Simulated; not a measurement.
## What strain does to RbPbCl₃ (Pm-3m)

RbPbCl₃ (Pm-3m) from a database structure, relaxed with r2SCAN+rVV10 in a plane-wave code. It is cubic, Pm-3m (No. 221); conventional cell a = 5.618 Å, 35.45 Å³ an atom. Around Rb lie 12 Cl at 3.97 Å; around Pb lie 6 Cl at 2.81 Å; around Cl lie 2 Pb at 2.81 Å and 4 Rb at 3.97 Å.

The axes x, y and z are those of this cell:
```
Rb Pb Cl
1.0
     5.61751    0.00000    0.00000
     0.00000    5.61751    0.00000
     0.00000    0.00000    5.61751
Rb Pb Cl
1 1 3
Direct
  0.50000 0.50000 0.50000
  0.00000 0.00000 0.00000
  0.50000 0.00000 0.00000
  0.00000 0.50000 0.00000
  0.00000 0.00000 0.50000
```

Unstrained: The PBE gap is direct at R: 1.990 eV. The r2SCAN gap is direct at R: 2.362 eV. The HSE06 gap is direct at R: 2.671 eV. Meshes: PBE 4×4×4, r2SCAN 4×4×4, HSE06 4×4×4. Strains are changes of length per length. After each strain the atoms were relaxed again with r2SCAN+rVV10 in this cell and within any symmetry left, so distortions that break it or need a larger cell weren't tested; points keep the names that they have in the unstrained zone. No spin polarisation and no zero-point or thermal motion.

Changes of the least gap in eV (an overlap counts as a negative gap):

| strain | volume change (%) | space group | PBE | r2SCAN | HSE06 |
| --- | --- | --- | --- | --- | --- |
| biaxial +2.3 % in x and y, z held | +4.7 | P4/mmm | +0.123 | +0.132 | +0.152 |
| isotropic -0.58 % on every length | -1.7 | Pm-3m | -0.077 | -0.083 | -0.090 |
| uniaxial +4.0 % along y | +4.0 | P4/mmm | -0.036 | -0.038 | -0.014 |

Biaxial +2.3 % in x and y, z held. HSE06: the gap goes from 2.671 to 2.823 eV (+0.152 eV). Stress change with PBE, compression positive: xx -1.47, yy -1.47, zz -0.42 GPa.

Isotropic -0.58 % on every length. HSE06: the gap goes from 2.671 to 2.581 eV (-0.090 eV). Stress change with PBE, compression positive: xx +0.50, yy +0.50, zz +0.50 GPa. For HSE06, dE_g/d ln V = 5.1 eV over this step.

Uniaxial +4.0 % along y, other directions held. HSE06: the gap goes from 2.671 to 2.657 eV (-0.014 eV). Stress change with PBE, compression positive: xx -0.36, yy -2.03, zz -0.36 GPa.

Spin-orbit coupling is left out; in compounds of Pb, Bi, Tl or Hg it can lower a gap by up to about 1 eV, split its edges or invert the bands.

The meshes of the hybrids are coarse, so their gaps aren't converged to the digits shown.

Wall times with 5 atoms in the input: PBE single point (4 runs), 1.3 to 2.1 s each; r2SCAN single point (4 runs), 3.1 to 5.3 s each; HSE06 single point (4 runs), 52 to 74 s each. They ran on 4 threads of Arm Neoverse V1. Launch command: `dft run input.yaml --threads 4 --pin off --max-ram 4608MiB --backend cpu --events-out ev --progress --plain --runs-dir out`. Each time covers all that its run computed. The hosts were shared, and the program was a development build.
